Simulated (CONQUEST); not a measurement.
**GaAs under changes of volume**

One of the cells (22.742 Å³/atom); the others are scaled copies at fixed shape and fractional positions:

```
As Ga
1.0
     3.99359    0.00000    0.00000
     0.00000    6.58611    0.00000
     0.00000    0.00000    6.91710
As Ga
4 4
Direct
  0.00000 0.87402 0.33333
  0.50000 0.87402 0.83333
  0.00000 0.37402 0.66667
  0.50000 0.37402 0.16667
  0.00000 0.49998 0.33333
  0.50000 0.49998 0.83333
  0.00000 0.99998 0.66667
  0.50000 0.99998 0.16667
```

Measurements of this composition are mostly on another form, of space group No. 216.

```yaml
Program: CONQUEST 1.3
Functional: PBEsol
Potentials_or_basis: PseudoDojo NC PBEsol, DZP, grid of 40 × 64 × 72 points
k_mesh: 6 × 4 × 4
Occupations: fermi-dirac, width 0.05 eV
Spin: no spin polarisation
```

| volume (Å³/atom) | energy over the lowest point (meV/atom) | pressure (GPa) | gap on the mesh (eV) |
| --- | --- | --- | --- |
| 21.377 | ? | ? | ? |
| 21.832 | 11.17 | 3.5 | 0.75 |
| 22.287 | 3.47 | 1.9 | 0.62 |
| 22.742 | 0.00 | 0.5 | 0.46 |
| 23.197 | 0.54 | -0.8 | 0.31 |
| 23.652 | 4.96 | -2.2 | 0.16 |
| 24.106 | 12.69 | -3.1 | none |

What does the run at 21.377 Å³/atom give?

Energy over the lowest point 24.01 meV/atom; pressure 5.6 GPa; gap on the mesh 0.80 eV.

Worked out: A Birch-Murnaghan fit of order 3 (a polynomial in V^(-2/3)) to the other rows has its minimum at 22.90 Å³/atom with B0 = V·E''(V) = 69 GPa (rough, since the energies scatter) at fixed shape and positions, which overstates the stiffness. It gives 23.52 meV/atom at 21.377 Å³/atom, against the run's 24.01, and -dE/dV = 5.2 GPa, against 5.6.

Energies are extrapolated to zero smearing.

Caveats: the basis of atomic orbitals isn't converged, which shifts pressures, moduli and gaps; the real-space grid is too coarse here: the forces don't sum to zero and aren't listed, and the energy moves when atoms move against the grid (some runs).

A mesh can miss the band edges. Spin-orbit coupling on As, Ga is left out.

A gap of «none» marks a metal or a gap under the smearing width.

Cost: 7 timed runs behind this (PBEsol equation of state) took 78 to 95 s of wall time each (median 82 s), on one thread of Intel Xeon 6975P-C (Granite Rapids). Launch command: `Conquest`. The hosts were shared with other jobs, which can slow a run.
